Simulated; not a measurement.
# Quadrupolar parameters in SnO2

The cell is a Materials Project structure (computed, not necessarily an observed phase).

```cif
data_SnO2
_symmetry_space_group_name_H-M 'Pnma'
_symmetry_Int_Tables_number 62
_cell_length_a 9.3347
_cell_length_b 3.2246
_cell_length_c 11.3536
_cell_angle_alpha 90.000
_cell_angle_beta 90.000
_cell_angle_gamma 90.000
loop_
_atom_site_label
_atom_site_type_symbol
_atom_site_symmetry_multiplicity
_atom_site_Wyckoff_symbol
_atom_site_fract_x
_atom_site_fract_y
_atom_site_fract_z
Sn1 Sn 4 c 0.4126 0.7500 0.6027
Sn5 Sn 4 c 0.5524 0.2500 0.8830
O9 O 4 c 0.9210 0.7500 0.5712
O13 O 4 c 0.0336 0.7500 0.2139
O17 O 4 c 0.6157 0.7500 0.5131
O21 O 4 c 0.8046 0.2500 0.3522
```

One atom of each set is listed.

All values are calculated (DFT, r2SCAN, plane waves and PAW (field gradients read without the response of the frozen cores, which leaves them typically 4 to 6 % off), scalar-relativistic, 500 eV cutoff, Γ-centred 3×6×2 k-points, Fermi–Dirac smearing 0.02 eV), not measured.

Conventions: |V_zz| ≥ |V_yy| ≥ |V_xx|, η = (V_xx − V_yy)/V_zz, C_Q = eQV_zz/h. ν_Q = 3|C_Q|/[2I(2I − 1)].

O-17: I = 5/2, Q = -25.58 mb. Quadrupole moments are those of Pyykkö's year-2017 table.

```tsv
site	atoms	first shell	C_Q (MHz)	η	ν_Q (MHz)
O9	4	3 Sn at 2.09–2.15 Å	4.31	0.02	0.647
O13	4	3 Sn at 2.08–2.11 Å	7.19	0.08	1.08
O17	4	3 Sn at 2.10–2.15 Å	4.45	0.05	0.667
O21	4	3 Sn at 2.09–2.12 Å	6.72	0.07	1.01
```

At O9, O13, O17 and O21 V_zz stands upright on the plane through its three neighbours (within 6°) in each case.

Sn has no stable isotope with a ground-state quadrupole moment in the table, so these sites are left out.

At this cell the r2SCAN pressure is -7 GPa, so with r2SCAN the cell would shrink if it were relaxed. The entry's cell may itself be off. The largest force is 0.5 eV/Å, so the atoms aren't at the calculated equilibrium and relaxing them would move these values. Without spin–orbit coupling (the program notes it for Sn) the gradients can shift by some per cent, and by up to a factor of two, as the program warns.

Time and hardware: the run behind this (24 atoms in its input) took 86 s of wall time on one thread of Intel Xeon Platinum 8488C (Sapphire Rapids), with a peak memory of 1.6 GiB. Launch command: `dft run input.yaml --threads 1 --pin off --max-ram 3072MiB --backend cpu --events-out ev --progress --plain --runs-dir out`. The host was shared, and the program was a development build.
